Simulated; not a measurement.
A plane-wave DFT run (scalar-relativistic PAW potentials unless the input names others): input and command.

```yaml
crystal:
  lattice:
    - [0.0, 2.8008749607, 2.9445095741]
    - [2.8008749607, 0.0, 2.9445095741]
    - [2.8008749607, 2.8008749607, 0.0]
  atoms:
    - { symbol: Ga, position: [0.0, 0.0, 0.0] }
    - { symbol: As, position: [0.75, 0.75, 0.75] }
basis:
  ecutwfc: "400 K"
kpoints:
  mp_grid: { grid: [10, 10, 10] }
hamiltonian:
  xc: pbe
scf:
  occupations: { method: gaussian, width: 0.03 }
  max_iter: 50
output:
  forces: true
  eigenvalues: true
  stress: true
```

```bash
dft run input.yaml --threads 2 --pin off --max-ram 5120MiB --backend cpu --events-out ev --progress --plain --runs-dir out
```

**Question.** What is wrong with this input?

**Answer.** The program refuses it, because of a cutoff in the wrong unit (basis.ecutwfc: 420 → "400 K"). With the sound run's settings it is accepted.

Abridged log:
```
Error: inconsistent input (basis.ecutwfc, kpoints): the smallest per-k basis holds n_pw = 0 plane waves (k-point 1, counted from 0 among those solved) but the deck needs at least 15 band(s) per channel, and no run solves more bands than the smallest per-k basis has plane waves; raise basis.ecutwfc until the smallest per-k basis, which caps the automatic band count, holds at least 15 plane waves
```